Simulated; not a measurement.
# SnP: pressure against volume scale

All results are calculated. Periodic Kohn-Sham DFT of a crystal at fixed atoms, scaled to volume_scale times the given cell; pressure positive in compression, energy less spherical unpolarised free atoms, largest_vzz the field gradient of largest size among the nuclei.

The cell before it is scaled or strained (space group Fm-3m, No. 225):
```
cell vectors (Å)
   0.0000     2.7793     2.7793
   2.7793     0.0000     2.7793
   2.7793     2.7793     0.0000
atoms (fractions of the cell vectors)
Sn  0.50000  0.50000  0.50000
P   0.00000  0.00000  0.00000
```

Settings of every row: method frozen-core PAW; functional PBEsol; relativity scalar; k mesh 10x10x10; filling fermi-dirac; smearing width 0.05 eV; wave cutoff 420 eV; paw set soft_2.

Atom start moment: 0 on all atoms.

Limits: PAW files made with PBE; the cell comes from a prototype or a list of computed structures and needn't be the stable phase.

| row | volume scale | V (Å³/atom) | pressure (GPa) |
| --- | --- | --- | --- |
| 1 | 0.9405 | 20.191 | 3.569 |
| 2 | 0.97 | 20.825 | 0.694 |
| 3 | 1 | 21.47 | -1.8 |
| 4 | 1.03 | 22.113 | -3.894 |
| 5 | 1.06 | 22.757 | ? |

Question: what pressure should row 5 give?

Worked fit of pressure. Take u = (V_r/V)^(2/3) − 1 with V_r = 21.148 Å³ an atom, which is twice the finite (Eulerian) strain; such expansions in the strain, on which the Birch-Murnaghan equation of state is built, carry the rest volume and the bulk modulus. The shown rows have u = 0.03135, 0.01031, -0.01002, -0.02931. Least squares give pressure = −0.6065 + 122.349 × u + 346.56 × u² GPa; a straight line predicts inner rows, each left out in turn, worse (root mean square 0.2 against 0.0051 GPa). The rows lie off it by -0.001, 0.002, -0.002, 0.001. The pressure vanishes at u = 0.0049, or V = 20.99 Å³ an atom, and there the bulk modulus at fixed shape and fractions is B = −V dP/dV = (2/3)(1 + u) dP/du = 84.2 GPa. The withheld row has u = -0.04771, so the fit gives −0.6065 + 122.349 × (-0.04771) + 346.56 × (-0.04771)² = -5.655 GPa.

The calculation gave -5.645 GPa. The fit lies 0.010 GPa (0.11 % of the column's range) below it; its largest miss of a shown row is 0.002 GPa. This row lies beyond the range of the fit.

Time and hardware: 5 timed runs behind this (inputs of 2 atoms) took 2.8 to 15 s of wall time each (median 3.9 s), on one thread of AMD EPYC 7R43 (Zen 3). Launch command: `dft run input.yaml --threads 1 --pin off --max-ram 2048MiB --backend cpu --events-out ev --progress --plain --runs-dir out`. The hosts were shared, and the program was a development build.
